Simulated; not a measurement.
Zn₃CdS₄ (P-43m) from a database structure, relaxed with r2SCAN. It is cubic, P-43m (No. 215); conventional cell a = 5.511 Å, 20.92 Å³ an atom. Zn is surrounded by 4 S at 2.35 Å; Cd is surrounded by 4 S at 2.51 Å; S is surrounded by 3 Zn at 2.35 Å and 1 Cd at 2.51 Å.

```cif
data_structure
_symmetry_space_group_name_H-M 'P-43m'
_symmetry_Int_Tables_number 215
_cell_length_a 5.5110
_cell_length_b 5.5110
_cell_length_c 5.5110
_cell_angle_alpha 90.000
_cell_angle_beta 90.000
_cell_angle_gamma 90.000
_cell_volume 167.37
loop_
_atom_site_label
_atom_site_type_symbol
_atom_site_symmetry_multiplicity
_atom_site_Wyckoff_symbol
_atom_site_fract_x
_atom_site_fract_y
_atom_site_fract_z
_atom_site_occupancy
Zn1 Zn 3 c 0.00000 0.50000 0.50000 1
Cd1 Cd 1 a 0.00000 0.00000 0.00000 1
S1 S 4 e 0.26256 0.26256 0.26256 1
```

The questions ask for values computed with an electronic-structure code on this geometry. The values are computed, non-magnetic, and not measurements.

Problem. Is there a gap with PBE, and of what kind?

Solution. The PBE gap is direct at Γ: 1.78 eV.

Problem. Estimate the gap with PBE+SOC on 6×6×6.

Solution. With PBE+SOC the gap is 1.76 eV and direct, at Γ. The gap differs by -0.02 eV from PBE's.

Problem. How does the gap change from PBE to HSE06 (4×4×4)?

Solution. The HSE06 gap is direct at Γ: 2.94 eV. The gap differs by +1.16 eV from PBE's.

Problem. Roughly how does the cost of the HSE06 run (4×4×4) compare with r2SCAN's (6×6×6)?

Solution. About 7 times as much (5 core-minutes against 40 core-seconds, on 4 threads of Arm Neoverse V2, with other jobs on the host).

Problem. What do these levels agree on?

Solution. r2SCAN covers 44 % of the step from PBE to HSE06, while HSE06 needs about 7 times r2SCAN's rough cost (on a coarser mesh). For gaps to 0.1 eV, spin-orbit coupling (up to 0.020 eV on PBE's least or direct gap) can be left out. All these functionals give a gap of the same kind, direct.

Only the levels marked +SOC include spin-orbit coupling.
